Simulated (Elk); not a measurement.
MnS under changes of volume

One of the cells (18.021 Å³/atom); the others are scaled copies at fixed shape and fractional positions:

```
Mn S
1.0
     0.00000    2.62175    2.62175
     2.62175    0.00000    2.62175
     2.62175    2.62175    0.00000
Mn S
1 1
Direct
  0.00000 0.00000 0.00000
  0.50000 0.50000 0.50000
```

| Item | Value |
| --- | --- |
| Program | Elk 11.2.3 (patched build) |
| Functional | PBE |
| Potentials or basis | APW+lo converged |
| rgkmax | 10 |
| k mesh | 9 × 9 × 9 |
| Occupations | fermi-dirac, width 0.05 eV |
| Spin | collinear spin, ferromagnetic start |
| Seed fields in the spheres | [4.0, 0.0] a.u. |

```tsv
volume (Å³/atom)	energy over the lowest point (meV/atom)	moment (μB per cell)
16.607	0.00	4.53
16.961	0.44	4.61
17.314	3.20	4.66
18.021	?	?
18.374	25.56	4.79
18.727	37.01	4.82
```

Question: What does the run at 18.021 Å³/atom give?

Answer: Energy over the lowest point 15.99 meV/atom; moment 4.75 μB per cell.

Worked out: A Birch-Murnaghan fit of order 3 (a polynomial in V^(-2/3)) to the other rows has its minimum at 16.74 Å³/atom with B0 = V·E''(V) = 56 GPa (rough, since the energies scatter). It gives 15.99 meV/atom at 18.021 Å³/atom, against the run's 15.99. A parabola through the other rows of the moment, of slope 0.11 μB per Å³/atom there, gives 4.76 μB, against the run's 4.75.

Energies are extrapolated to zero smearing.

Caveats: no other magnetic states were tried; a cell with one magnetic atom can't hold antiferromagnetic order, which such compounds often take.

Timing: 6 timed runs behind this (PBE equation of state; inputs of 2 atoms) took 47 to 50 s of wall time each (median 48 s), on 4 threads of Arm Neoverse V2. Launch command: `OMP_NUM_THREADS=4 elk`. The hosts were shared, so the times are rough.
